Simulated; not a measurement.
Point defect: N vacancy in GaN

Level of theory: DFT PBE, scalar-relativistic, plane waves, PAW. (420 eV cutoff, 3×3×3 k-mesh, Gaussian smearing of 0.01 eV, collinear spin in charge 0, +2 alone)

Host crystal, relaxed:

```xyz
4
Lattice="3.2184 0.0000 0.0000 -1.6092 2.7872 0.0000 0.0000 0.0000 5.2432" Properties=species:S:1:pos:R:3 pbc="T T T"
Ga    1.6092    0.9291    2.6170
Ga    0.0000    1.8581    5.2386
N     1.6092    0.9291    4.5923
N     0.0000    1.8581    1.9707
```

Supercell of 48 atoms, rows in host cell vectors: 0 2 -1; 2 0 -1; -2 -2 -1. Atoms relax at the host's cell, keeping the symmetry that the supercell leaves at the site. The cell is small, so energies carry finite-size errors of tenths of an eV. The host's Kohn–Sham gap is 1.71 eV. Atoms are taken from and returned to the elements' standard states. Charged cells are corrected for image charges with the computed static dielectric tensor (mean 10.9) and aligned with the host's potential at far atoms (alignment terms reach 0.50 eV; the program doubts the alignment in some charges, where it is up to 0.50 eV). No band-filling term is added, and the Fermi level counts from the host's valence band top.

Starting moments were lost in some runs.

Defect: N vacancy set at (0.667, 0.333, 0.876) of the host cell. Before relaxation its nearest neighbours are 3 Ga at 1.97 Å, 1 Ga at 1.98 Å.

| charge | E_f at the valence band top (eV) | over the neutral state (eV) | moment (μB) | largest move (Å) | atoms near the site |
| --- | --- | --- | --- | --- | --- |
| +2 | 1.58 | -2.05 | 0.93 | 0.24 | 3 Ga at 2.15 Å, 1 Ga at 2.21 Å |
| +1 | 1.40 | -2.23 | 0.00 | 0.04 | 3 Ga at 1.98 Å, 1 Ga at 2.02 Å |
| 0 | 3.63 | 0.00 | 0.02 | 0.05 | 3 Ga at 1.92 Å, 1 Ga at 1.96 Å |

Among the charges computed the stable one is +1 at the valence band top and stays so across the gap. In charge 0 the extra carrier would gain by moving to a band edge of the host, so it isn't bound in the gap. In charge +2, 0 the cell has partly filled bands: a level of the defect may be part filled, the carrier may sit in the host's bands, or levels may cross between the k points, so transitions that involve it are doubtful. Fractional moments come from partly filled bands of the small cell.

Run times: 6 of the runs behind this (inputs of 2 to 48 atoms) took 4 s to 6.7 min of wall time each (median 74 s), on 1 to 4 threads of Arm Neoverse V1 or Intel Xeon Platinum 8259CL (Skylake/Cascade Lake), where recorded. For example: PBE single point (48 atoms), 35 s on 4 threads; PBE relaxation (3 runs, 47 atoms), 1.9 to 6.7 min each on 4 threads. Launch command of the longest: `dft run input.yaml --threads 4 --pin off --max-ram 10240MiB --backend cpu --events-out ev --progress --plain --runs-dir out`. This isn't a like-for-like benchmark. Some machines were shared, and the program was a development build.
